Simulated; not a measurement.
# Relaxation: AlPO$_{4}$

Run with:

```bash
dft run input.yaml --threads 2 --pin off --max-ram 2560MiB --backend cpu --events-out ev --progress --plain --runs-dir out
```

input.yaml:

```yaml
crystal:
  lattice:
    - [3.527017, 3.526021, 0.0]
    - [3.527017, -3.526021, 0.0]
    - [0.0, 0.0, -6.968999]
  atoms:
    - { symbol: Al, position: [0.194, 0.806, 0.75] }
    - { symbol: Al, position: [0.806, 0.194, 0.25] }
    - { symbol: O, position: [0.245, 0.129, 0.837] }
    - { symbol: O, position: [0.755, 0.871, 0.337] }
    - { symbol: O, position: [0.129, 0.245, 0.163] }
    - { symbol: O, position: [0.871, 0.755, 0.663] }
    - { symbol: P, position: [0.295, 0.295, 0.0] }
    - { symbol: P, position: [0.705, 0.705, 0.5] }
    - { symbol: O, position: [0.588, 0.268, 0.054] }
    - { symbol: O, position: [0.412, 0.732, 0.554] }
    - { symbol: O, position: [0.268, 0.588, 0.946] }
    - { symbol: O, position: [0.732, 0.412, 0.446] }
  symmetry: { tolerance: 0.0003 }
kpoints:
  mp_grid: { grid: [5, 5, 3], shift: [0, 0, 0] }
magnetization:
  spin_polarized: false
scf:
  occupations: { method: fermi_dirac, width: 0.05 }
  lower_state_search: "off"
hamiltonian:
  pseudopotentials: { kind: paw }
  xc: r2scan
basis:
  ecutwfc: 500
  fft_grid_basis: typed
relax:
  max_steps: 60
  cell: { p_target: 0.0 }
  f_tol: 0.03
output:
  forces: true
  stress: true
  eigenvalues: true
  bader: true
  populations: true
  elf: true
  write_potential: true
  volumetric_format: npy
  dos:
    e_range: [-12, 8]
    de: 0.05
    projected: { site_lists: { Al: [Al], O: [O], P: [P] } }
checkpoint:
  read: saved_state
```

Origin of the cell: a database entry, scaled a little.

The saved state is a converged single point of the same cell.

Steps («new basis» is an SCF on plane waves selected anew at the same cell):

```
step  ΔF (meV/atom)  max force component (eV/Å)  P (GPa)  volume (Å³)  SCF iterations   step was
   1            0.0                       6.722    11.77       173.34               5   accepted
   2          -84.8                       3.896     5.26       176.07               7   accepted
   3         -117.7                       1.373     0.76       178.50               6   accepted
   4         -120.7                       0.585    -0.17       179.02               6   accepted
   5         -122.3                       0.171    -0.47       178.73               6   accepted
   6         -123.0                       0.153    -0.23       177.98               6   accepted
   7         -123.2                       0.094    -0.07       176.17               6   accepted
   8         -123.3                       0.008     0.01       176.23               6   accepted
   9         -123.4                       0.008     0.00       176.23               6  new basis
```

Step 1, with forces in eV/Å:

```xyz
12
Lattice="3.527 3.526 0.000 3.527 -3.526 0.000 0.000 0.000 -6.969" Properties=species:S:1:pos:R:3:forces:R:3 pbc="T T T" step=1
Al    3.527   -2.158   -5.227    0.000    1.660    0.000
Al    3.527    2.158   -1.742    0.000   -1.660    0.000
O     1.319    0.409   -5.833   -3.989    1.570    4.963
O     5.735   -0.409   -2.349    3.989   -1.570    4.963
O     1.319   -0.409   -1.136   -3.989   -1.570   -4.963
O     5.735    0.409   -4.620    3.989    1.570   -4.963
P     2.081    0.000    0.000    6.722    0.000    0.000
P     4.973    0.000   -3.484   -6.722    0.000    0.000
O     3.019    1.128   -0.376    0.788    2.124   -1.390
O     4.035   -1.128   -3.861   -0.788   -2.124   -1.390
O     3.019   -1.128   -6.593    0.788   -2.124    1.390
O     4.035    1.128   -3.108   -0.788    2.124    1.390
```

Step 2, with forces in eV/Å:

```xyz
12
Lattice="3.538 3.538 0.000 3.538 -3.538 0.000 0.000 0.000 -7.034" Properties=species:S:1:pos:R:3:forces:R:3 pbc="T T T" step=2
Al    3.538   -2.140   -5.276    0.000    0.967    0.000
Al    3.538    2.140   -1.759    0.000   -0.967    0.000
O     1.316    0.429   -5.872   -2.020    0.609    2.313
O     5.760   -0.429   -2.354    2.020   -0.609    2.313
O     1.316   -0.429   -1.163   -2.020   -0.609   -2.313
O     5.760    0.429   -4.680    2.020    0.609   -2.313
P     2.109    0.000    0.000    3.896    0.000    0.000
P     4.967    0.000   -3.517   -3.896    0.000    0.000
O     3.041    1.142   -0.396    0.124    0.983   -0.754
O     4.034   -1.142   -3.913   -0.124   -0.983   -0.754
O     3.041   -1.142   -6.638    0.124   -0.983    0.754
O     4.034    1.142   -3.121   -0.124    0.983    0.754
```

Step 3, with forces in eV/Å:

```xyz
12
Lattice="3.551 3.551 0.000 3.551 -3.551 0.000 0.000 0.000 -7.078" Properties=species:S:1:pos:R:3:forces:R:3 pbc="T T T" step=3
Al    3.551   -2.122   -5.308    0.000    0.078    0.000
Al    3.551    2.122   -1.769    0.000   -0.078    0.000
O     1.312    0.445   -5.892   -0.494   -0.080    0.389
O     5.790   -0.445   -2.353    0.494    0.080    0.389
O     1.312   -0.445   -1.186   -0.494    0.080   -0.389
O     5.790    0.445   -4.725    0.494   -0.080   -0.389
P     2.142    0.000    0.000    1.373    0.000    0.000
P     4.960    0.000   -3.539   -1.373    0.000    0.000
O     3.058    1.157   -0.417   -0.317   -0.020   -0.057
O     4.044   -1.157   -3.956    0.317    0.020   -0.057
O     3.058   -1.157   -6.660   -0.317    0.020    0.057
O     4.044    1.157   -3.121    0.317   -0.020    0.057
```

Step 4, with forces in eV/Å:

```xyz
12
Lattice="3.557 3.555 0.000 3.557 -3.555 0.000 0.000 0.000 -7.079" Properties=species:S:1:pos:R:3:forces:R:3 pbc="T T T" step=4
Al    3.557   -2.127   -5.309    0.000   -0.023    0.000
Al    3.557    2.127   -1.770    0.000    0.023    0.000
O     1.310    0.438   -5.886   -0.163   -0.174    0.016
O     5.804   -0.438   -2.347    0.163    0.174    0.016
O     1.310   -0.438   -1.192   -0.163    0.174   -0.016
O     5.804    0.438   -4.732    0.163   -0.174   -0.016
P     2.154    0.000    0.000    0.585    0.000    0.000
P     4.959    0.000   -3.539   -0.585    0.000    0.000
O     3.059    1.163   -0.419   -0.255   -0.089   -0.001
O     4.055   -1.163   -3.958    0.255    0.089   -0.001
O     3.059   -1.163   -6.660   -0.255    0.089    0.001
O     4.055    1.163   -3.121    0.255   -0.089    0.001
```

Step 5, with forces in eV/Å:

```xyz
12
Lattice="3.561 3.556 0.000 3.561 -3.556 0.000 0.000 0.000 -7.057" Properties=species:S:1:pos:R:3:forces:R:3 pbc="T T T" step=5
Al    3.561   -2.139   -5.292    0.000    0.019    0.000
Al    3.561    2.139   -1.764    0.000   -0.019    0.000
O     1.306    0.421   -5.860    0.042   -0.171   -0.142
O     5.816   -0.421   -2.332   -0.042    0.171   -0.142
O     1.306   -0.421   -1.196    0.042    0.171    0.142
O     5.816    0.421   -4.724   -0.042   -0.171    0.142
P     2.165    0.000    0.000   -0.008    0.000    0.000
P     4.957    0.000   -3.528    0.008    0.000    0.000
O     3.055    1.170   -0.415   -0.106   -0.046   -0.006
O     4.067   -1.170   -3.943    0.106    0.046   -0.006
O     3.055   -1.170   -6.642   -0.106    0.046    0.006
O     4.067    1.170   -3.113    0.106   -0.046    0.006
```

Step 6, with forces in eV/Å:

```xyz
12
Lattice="3.562 3.556 0.000 3.562 -3.556 0.000 0.000 0.000 -7.027" Properties=species:S:1:pos:R:3:forces:R:3 pbc="T T T" step=6
Al    3.562   -2.148   -5.270    0.000    0.063    0.000
Al    3.562    2.148   -1.757    0.000   -0.063    0.000
O     1.302    0.405   -5.830    0.070   -0.099   -0.094
O     5.821   -0.405   -2.317   -0.070    0.099   -0.094
O     1.302   -0.405   -1.196    0.070    0.099    0.094
O     5.821    0.405   -4.710   -0.070   -0.099    0.094
P     2.167    0.000    0.000   -0.153    0.000    0.000
P     4.956    0.000   -3.513    0.153    0.000    0.000
O     3.050    1.175   -0.410   -0.008   -0.008    0.001
O     4.073   -1.175   -3.923    0.008    0.008    0.001
O     3.050   -1.175   -6.617   -0.008    0.008   -0.001
O     4.073    1.175   -3.103    0.008   -0.008   -0.001
```

Step 7, with forces in eV/Å:

```xyz
12
Lattice="3.549 3.545 0.000 3.549 -3.545 0.000 0.000 0.000 -7.001" Properties=species:S:1:pos:R:3:forces:R:3 pbc="T T T" step=7
Al    3.549   -2.150   -5.251    0.000    0.052    0.000
Al    3.549    2.150   -1.750    0.000   -0.052    0.000
O     1.304    0.388   -5.799    0.058   -0.077   -0.074
O     5.794   -0.388   -2.299   -0.058    0.077   -0.074
O     1.304   -0.388   -1.202    0.058    0.077    0.074
O     5.794    0.388   -4.702   -0.058   -0.077    0.074
P     2.168    0.000    0.000   -0.094    0.000    0.000
P     4.929    0.000   -3.500    0.094    0.000    0.000
O     3.052    1.180   -0.395   -0.008   -0.002   -0.012
O     4.046   -1.180   -3.896    0.008    0.002   -0.012
O     3.052   -1.180   -6.605   -0.008    0.002    0.012
O     4.046    1.180   -3.105    0.008   -0.002    0.012
```

Step 9, with forces in eV/Å:

```xyz
12
Lattice="3.554 3.546 0.000 3.554 -3.546 0.000 0.000 0.000 -6.993" Properties=species:S:1:pos:R:3:forces:R:3 pbc="T T T" step=9
Al    3.554   -2.148   -5.245    0.000   -0.002    0.000
Al    3.554    2.148   -1.748    0.000    0.002    0.000
O     1.300    0.382   -5.792    0.003   -0.001    0.000
O     5.807   -0.382   -2.296   -0.003    0.001    0.000
O     1.300   -0.382   -1.201    0.003    0.001    0.000
O     5.807    0.382   -4.698   -0.003   -0.001    0.000
P     2.165    0.000    0.000   -0.002    0.000    0.000
P     4.943    0.000   -3.497    0.002    0.000    0.000
O     3.049    1.180   -0.394    0.003    0.003   -0.008
O     4.059   -1.180   -3.891   -0.003   -0.003   -0.008
O     3.049   -1.180   -6.599    0.003   -0.003    0.008
O     4.059    1.180   -3.102   -0.003    0.003    0.008
```

| Property | Result |
| --- | --- |
| Free energy lowered by | 123.4 meV/atom |
| Volume change | 1.67 % |
| Final pressure | 0.00 GPa |
| Relaxation steps listed | 9 |
| Formation energy (elements under the same functional, gases as molecules, uncorrected) | -2.853 eV/atom |
| Gap on the mesh | 6.31 eV |

Caveats: the database entry stands far from equilibrium and may be faulty; the relaxation held the start's symmetry, so the end may be a saddle point.

Time: 240 s of wall time on 2 CPU thread(s) of a shared host, from a saved density.
